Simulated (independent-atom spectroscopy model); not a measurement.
## Photoelectron survey of LiMoO₂

Material: LiMoO₂, density 6.304 g/cm³ (from a DFT-relaxed cell). Simulated survey. Each area is atoms × Dirac-Hartree-Slater cross section × dipole angular factor (unpolarised light) × TPP-2M mean free path, with flat transmission and tabulated elemental binding energies, so there are no chemical shifts. The TPP-2M gap parameter is set to 0, which shortens the paths if the solid is an insulator. Listed are full shells bound by more than 14 eV, with kinetic energy above 150 eV and area above 1 % of the strongest (a doublet is listed only if both partners pass the cuts on binding and kinetic energy, and then whole if its stronger partner passes 1 %); Auger lines and the 2s levels of N, O and F are left out, and shallow levels are bands in real solids.

Conditions: photon energy 1486.7 eV, 45° between source and analyser.

Peaks as binding energy (eV) (assignment, relative intensity): 35.5 (Mo 4p3/2, 16.0), 37.6 (Mo 4p1/2, 8.3), 63.2 (Mo 4s, 7.7), 227.9 (Mo 3d5/2, 100.0), 231.1 (Mo 3d3/2, 68.6), 394.0 (Mo 3p3/2, 90.9), 411.6 (Mo 3p1/2, 46.0), 506.3 (Mo 3s, 31.6), 532.0 (O 1s, 75.2).

No peak is listed for Li: its lines are not excited, lie outside the range or fall under the cut.
